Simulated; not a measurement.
**Choice of functional: CaTl**

```
Ca Tl
1.0
     3.84700    0.00000    0.00000
     0.00000    3.84700    0.00000
     0.00000    0.00000    3.84700
Ca Tl
1 1
Direct
  0.00000 0.00000 0.00000
  0.50000 0.50000 0.50000
```

Atom numbers follow the list: Ca1, Tl2.

The cell is COD entry 9008809, as deposited and not checked against the literature; nothing was relaxed.

No spin–orbit coupling, which matters for the heavy atoms here.

One fixed cell is solved with several functionals by PAW (frozen-core files), scalar-relativistically. A positive pressure means that the functional wants a larger cell.

The PAW files were made with PBE; their cores are remade for each functional.

Sampling and basis: a Γ-centred 10×10×10 k mesh, Fermi–Dirac smearing of 0.03 eV, cutoff 420 eV, no spin polarisation.

Cutoffs: PBE 420 eV, LDA 420 eV, PBEsol 420 eV, r²SCAN 500 eV.

Order the settings by the pressure that they give at this fixed cell, lowest first.
A. PBE
B. r²SCAN
C. LDA
D. PBEsol

C (-2.59 GPa), D (-0.69 GPa), B (0.31 GPa), A (1.48 GPa).

| setting | P (GPa) | lowest level at Γ above −25 eV, from the valence-band top or, without a gap, the Fermi level (eV) |
| --- | --- | --- |
| PBE | 1.48 | -22.48 |
| LDA | -2.59 | -22.29 |
| PBEsol | -0.69 | -22.32 |
| r²SCAN | 0.31 | -23.45 |

Cost: 4 timed runs behind this (inputs of 2 atoms) needed 5.7 to 13 s of wall time each, on one thread (processor not recorded). The program was a development build.
